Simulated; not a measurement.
# CoPdO2: the effect of fixed moment

The system is CoPdO2.

```xyz
4
Lattice="1.4317 0.8266 5.9578 -1.4317 0.8266 5.9578 0.0000 -1.6532 5.9578" Properties=species:S:1:pos:R:3 pbc="T T T"
Pd    0.0000    0.0000    0.0000
Co    0.0000    0.0000    8.9367
O     0.0000    0.0000    2.0103
O     0.0000    0.0000   15.8630
```

The cell is a database's computed one.

Alike in all runs:

```yaml
Program: an electronic-structure code
Task: single point
Functional: PBE
Potentials_or_basis: built-in PAW
Cutoff: "420 eV (not typed: the program's choice for these potentials)"
k_mesh: 9 × 9 × 9
Occupations: fermi-dirac, width 0.05 eV
```

```csv
fixed moment,spin,starting moments,energy over the lowest run (meV/atom),pressure (GPa),largest force (eV/Å)
0,"collinear spin, program default start",-,0.0,-0.7,0.16
0.5,"collinear spin, ferromagnetic start","[0.0, 0.5, 0.0, 0.0] μB",32.4,0.7,0.25
1,"collinear spin, ferromagnetic start","[0.0, 1.0, 0.0, 0.0] μB",77.0,2.9,0.25
1.5,"collinear spin, ferromagnetic start","[0.0, 1.5, 0.0, 0.0] μB",?,?,?
2,"collinear spin, ferromagnetic start","[0.0, 2.0, 0.0, 0.0] μB",192.0,8.9,0.55
2.5,"collinear spin, ferromagnetic start","[0.0, 2.5, 0.0, 0.0] μB",245.0,11.9,1.07
3,"collinear spin, ferromagnetic start","[0.0, 3.0, 0.0, 0.0] μB",296.7,14.6,1.55
4,"collinear spin, ferromagnetic start","[0.0, 4.0, 0.0, 0.0] μB",409.7,19.9,2.26
```

Q: What does the run with fixed moment 1.5 give?

A: Energy over the lowest run 133.6 meV/atom; pressure 5.7 GPa; largest force 0.06 eV/Å.

Worked out: A parabola through the other rows of the energy over the lowest run, of slope 101 meV/atom per unit of fixed moment there, gives 135.7 meV/atom, against the run's 133.6. A parabola through the other rows of the pressure, of slope 5.2 GPa per unit of fixed moment there, gives 6.1 GPa, against the run's 5.7. A parabola through the other rows of the largest force, of slope 0.411 eV/Å per unit of fixed moment there, gives 0.47 eV/Å, against the run's 0.06.

Caveats: the total moment is fixed, so each spin has its own Fermi level; the thresholds are loose for stress; a cell with one magnetic atom can't hold antiferromagnetic order, which such compounds often take (some runs); forces of over 1 eV/Å show positions far from the minimum, so gaps and moduli don't describe the material at rest (some runs).

Run times: 8 timed runs behind this (PBE single point; inputs of 4 atoms) needed 4.3 to 11 s of wall time each (median 9.3 s), on 2 threads of Arm Neoverse V2. Launch command: `dft run input.yaml --threads 2 --pin off --max-ram 5632MiB --backend cpu --events-out ev --progress --plain --runs-dir out`. The hosts were shared, and the program was a development build.
